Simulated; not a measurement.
A table of calculated 17O parameters

Computed with an electronic-structure code: DFT, r2SCAN, plane waves and PAW, scalar-relativistic, 500 eV cutoff. Q = -25.58 mb (Pyykkö 2018), I = 5/2. The cells come from the COD and the Materials Project (computed, not necessarily observed phases), with the atoms as given or relaxed (PBE, cell held). Calculated pressures reach 4 GPa in size and forces 0.4 eV/Å in them. Spin–orbit coupling is left out, which moves gradients at and beside heavy atoms (Ba, Lu, Ta) by some per cent and at some sites by far more. At most two sites a crystal are listed; metals, magnetic cells and gradients under 0.03 × 10²¹ V/m² (0.12 where the gap is under 1 eV) that symmetry doesn't force to zero are left out, and those under about 0.1 are uncertain even in sign.

| crystal | space group | first shell of O | C_Q (MHz) | η |
| --- | --- | --- | --- | --- |
| Sr3V2O8 | R-3m | 1 V at 1.70 Å; also 1 Sr at 2.42 Å | -0.558 | 0.00 |
| CaYAl3O7 | Cmm2 | 1 Al at 1.74 Å; also 1 Y at 2.32 Å, 2 Ca at 2.62 Å | 0.957 | 0.19 |
| Sr3V2O8 | R-3m | 1 V at 1.72 Å; also 4 Sr at 2.59–2.87 Å | 1.20 | 0.34 |
| Ba3B2O6 | Pnnm | 1 B at 1.39 Å; also 3 Ba at 2.64–2.78 Å | 3.36 | 0.91 |
| Ba3B2O6 | Pnnm | 1 B at 1.41 Å; also 3 Ba at 2.72–2.74 Å | 3.64 | 0.75 |
| Sr2LuTaO6 | Pnn2 | 1 Ta at 2.00 Å, 1 Lu at 2.17 Å, angle 174°; also 4 Sr at 2.86–3.10 Å | 0.626 | 0.83 |
| Sr2LuTaO6 | Pnn2 | 1 Ta at 1.99 Å, 1 Lu at 2.16 Å, angle 174°; also 4 Sr at 2.79–3.11 Å | -0.651 | 0.90 |
| CaYAl3O7 | Cmm2 | 2 Al at 1.76 Å, angle 116°; also 1 Ca at 2.43 Å, 1 Y at 2.85 Å | 0.913 | 0.20 |
| BaAl2O4 | C2 | 2 Al at 1.77 Å, angle 131°; also 2 Ba at 2.93 Å | -1.71 | 0.24 |
| BaAl2O4 | C2 | 2 Al at 1.76 Å, angle 171°; also 3 Ba at 2.93–3.21 Å | -1.77 | 0.11 |
| SiO2 | I-42m | 2 Si at 1.62 Å, angle 135° | -5.44 | 0.24 |
| SiO2 | I-42m | 2 Si at 1.61 Å, angle 138° | -5.53 | 0.31 |
| NaTaO3 | Pnma | 2 Ta at 1.99 Å, 1 Na at 2.39 Å; also 3 Na at 2.70–3.26 Å | -1.12 | 0.32 |
| NaTaO3 | Pnma | 2 Ta at 1.98 Å, 1 Na at 2.37 Å; also 3 Na at 2.56–3.10 Å | -1.13 | 0.22 |
| NbNO | P2_1/c | 3 Nb at 1.99–2.16 Å | 1.76 | 0.92 |

By the number of first neighbours, |C_Q| spans 0.56 to 3.6 MHz with 1, 0.63 to 5.5 MHz with 2, 1.1 to 1.8 MHz with 3.

Where η is near 1 the sign of C_Q means little.

Time and hardware: 8 timed runs behind this (inputs of 12 to 24 atoms) needed 45 s to 4.2 min of wall time each (median 93 s), on one thread of Arm Neoverse V1 or Arm Neoverse V2. Launch command of the longest: `dft run input.yaml --threads 1 --pin off --max-ram 2560MiB --backend cpu --events-out ev --progress --plain --runs-dir out`. The hosts were shared, and the program was a development build.
